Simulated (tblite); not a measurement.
## HfS₂: one setting at a time in tblite

Simulated with tblite 0.8.0. This is a test of settings. The cell began as a database structure and was relaxed with r2SCAN+rVV10 in plane waves (unnamed code). All runs are without spin polarisation.

It is trigonal, P-3m1 (No. 164); a = 3.630 Å, c = 5.879 Å in the conventional setting, 22.36 Å³ an atom. Hf has 6 S at 2.54 Å; S has 3 Hf at 2.54 Å.

The base run uses GFN1-xTB on a cluster of 54 atoms.

```python
import json
from ase import Atoms
from ase.build import make_supercell
from ase.units import Bohr, GPa, Hartree
from tblite.interface import Calculator

atoms = Atoms(['Hf', 'S', 'S'],
              cell=[[3.63024505, 0.0, 0.0], [-1.81512252, 3.14388443, 0.0], [0.0, 0.0, 5.87870631]],
              scaled_positions=[[0.0, 0.0, 0.0], [0.666666667, 0.333333333, 0.755380079], [0.333333333, 0.666666667, 0.244619921]],
              pbc=True)
cluster = make_supercell(atoms, [[3, 0, 0], [0, 3, 0], [0, 0, 2]])
calc = Calculator('GFN1-xTB', cluster.numbers, cluster.positions / Bohr, lattice=cluster.cell[:] / Bohr, periodic=cluster.pbc)
calc.set('temperature', 0.02 / Hartree)
calc.set('max-iter', 150)
res = calc.singlepoint()
levels = res.get('orbital-energies') * Hartree
nv = round(res.get('orbital-occupations').sum() / 2)
cells = len(cluster) // len(atoms)
out = {'energy_per_cell': res.get('energy') * Hartree / cells, 'homo': levels[nv - 1], 'lumo': levels[nv],
       'stress': (-res.get('virial') * Hartree / cluster.get_volume() / GPa).tolist(), 'charges': res.get('charges')[:len(atoms)].tolist(), 'electrons': 2 * nv / cells}
json.dump(out, open('results.json', 'w'))
for key, value in out.items():
    print(key, value)
```

Command: `python run.py`. It took 2.9 s on 1 thread of Arm Neoverse V2 (shared host), peak memory 0.12 GiB.

It converged with a gap of 0.96 eV and a pressure of 1.62 GPa (positive in compression). xTB was fitted to molecules, so gaps, charges and pressures of solids can be far off.

Each further run moved one setting: mixer-damping (damping of the charge mixer); temperature (electronic temperature in eV); max-iter (limit on cycles); cluster (size of the cluster in conventional cells). Changes are from the base run, which isn't itself converged in every setting; energies of another Hamiltonian, functional, basis or charge aren't compared, and those at a high electronic temperature are mostly its entropy term.

| setting | how it ended | gap change (eV) | energy change (meV/atom) | pressure change (GPa) | time (s) |
| --- | --- | --- | --- | --- | --- |
| mixer-damping = 0.7 | converged | 0.00 | 0.0 | 0.00 | 2.9 |
| temperature = 0.001 | converged | 0.00 | 0.0 | 0.00 | 2.9 |
| temperature = 0.1 | converged | 0.01 | -0.4 | -0.01 | 2.9 |
| max-iter = 2 (poor on purpose) | not converged | – | – | – | 2.3 |
| cluster = 1x1x1 (poor on purpose) | converged | -0.36 | 2875.2 | 20.55 | 0.66 |
| cluster = 4x4x3 | converged | 0.00 | -40.5 | 0.00 | 19 |

mixer-damping = 0.7 changes nothing that matters here. temperature = 0.001 changes nothing that matters here. temperature = 0.1 changes nothing that matters here. With max-iter = 2 the cycle ended unconverged.

The end of the log, shortened, for max-iter = 2:

```
------------------------------------------------------------
  cycle        total energy    energy error   density error
------------------------------------------------------------
      1     -136.5648357793  -1.3658400E+02   1.1654329E+00
      2     -98.60815728296   3.7956678E+01   2.6133229E+00
------------------------------------------------------------
 total:                                   1.797 sec
tblite.exceptions.TBLiteRuntimeError: SCF not converged in 2 cycles
```

The runs are scalar-relativistic, without spin-orbit coupling.
